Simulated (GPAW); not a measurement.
The system is SiO2.

```
CELL_PARAMETERS angstrom
4.91656 0.00000 0.00000
-2.45828 4.25786 0.00000
0.00000 0.00000 5.43163
ATOMIC_POSITIONS crystal
Si 0.46880 0.00000 0.66667
Si 0.53120 0.53120 0.00000
Si 0.00000 0.46880 0.33333
O 0.73144 0.14454 0.45218
O 0.85546 0.58690 0.11885
O 0.41310 0.26856 0.78551
O 0.26856 0.41310 0.21449
O 0.58690 0.85546 0.88115
O 0.14454 0.73144 0.54782
```

The cell comes from a database or a generator and needn't be the stable form of this composition.

Base run:

```yaml
Program: GPAW 26.7.0
Functional: PBE
Potentials_or_basis: GPAW PAW data sets (gpaw-data 1.2.1)
Cutoff: 800 eV
Basis: pw
k_mesh: 4 × 4 × 4
Occupations: fermi-dirac, width 0.05 eV
Spin: no spin polarisation
```

Its results: band gap on the k mesh 6.01 eV, indirect (least direct gap 6.30 eV); pressure 9.1 GPa; largest force 0.532 eV/Å.

The run is repeated on the same cell with these changes: functional from PBE to r2SCAN. What comes out?

Band gap on the k mesh 6.71 eV, indirect (least direct gap 6.99 eV); pressure 3.4 GPa; largest force 0.248 eV/Å.

r2SCAN gives the wider gap, since meta-GGAs in the generalised Kohn-Sham scheme recover part of the derivative discontinuity.

Caveats: the PAW data sets were made with another functional, which shifts forces and pressure a little (some runs).

Not every run made on this cell is shown here.

Wall-clock times with 9 atoms in the input: PBE band structure, 6.8 min; r2SCAN band structure, 19 min. They ran on one thread of Arm Neoverse V2. Each time covers all that its run computed. The hosts were shared, so the times are rough.
